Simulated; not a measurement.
# Forms of GePt: one energy to predict

The calculation used DFT PBE, scalar-relativistic, plane waves, PAW. All cells share a 420 eV cutoff and Γ-centred k meshes spaced at most about 0.3 Å⁻¹ (about 0.25 or finer for metals, 2π included). No spin polarisation.

All energies are static (0 K, no zero-point motion). Rows are sorted by volume; energies count from the lowest form computed. Coordination counts Ge atoms around Pt (those within 1.25 times the shortest such distance or 1.15 times the sum of covalent radii). The table shows 5 of 9 forms computed.

```
row                          form    source  atoms  coordination  V (Å³/atom)  gap on mesh (eV)  ΔE (meV/atom)
  1        CuPt (L1_1) type, R-3m  invented      2          Pt 6         16.2                 0            292
  2  caesium chloride type, Pm-3m  invented      2          Pt 8         16.2                 0            346
  3                MnP type, Pnma       COD      8          Pt 6         16.9                 0              0
  4         rock salt type, Fm-3m  invented      2          Pt 6         17.7                 0            266
  5                        P6/mmm  invented      4          Pt 2         21.9                 0              ?
```

The cell of row 5:

```
Ge Pt
1.0
     4.52553    0.00000    0.00000
    -2.26276    3.91922    0.00000
     0.00000    0.00000    4.94859
Ge Pt
2 2
Direct
  0.33333 0.66667 0.00000
  0.66667 0.33333 0.00000
  0.33333 0.66667 0.50000
  0.66667 0.33333 0.50000
```

Question: Estimate the missing energy, and say where the row ranks.

Answer: 0.62 eV/atom, which puts it above row 2, the highest in the table. Counting Ge atoms around Pt, row 5 has Pt 2 and the lowest form (row 3) has Pt 6. Row 5 holds Ge–Ge nets (shortest 2.61 Å); in the lowest form (row 3) the shortest Ge–Ge distance is 3.07 Å.

The lowest form is a structure that the Crystallography Open Database (COD) lists.

Spin–orbit coupling, which can matter for Pt, is left out. Cells relaxed within their symmetry can be saddle points. Some candidate types were left out of the draw beforehand, so a known form may be missing.
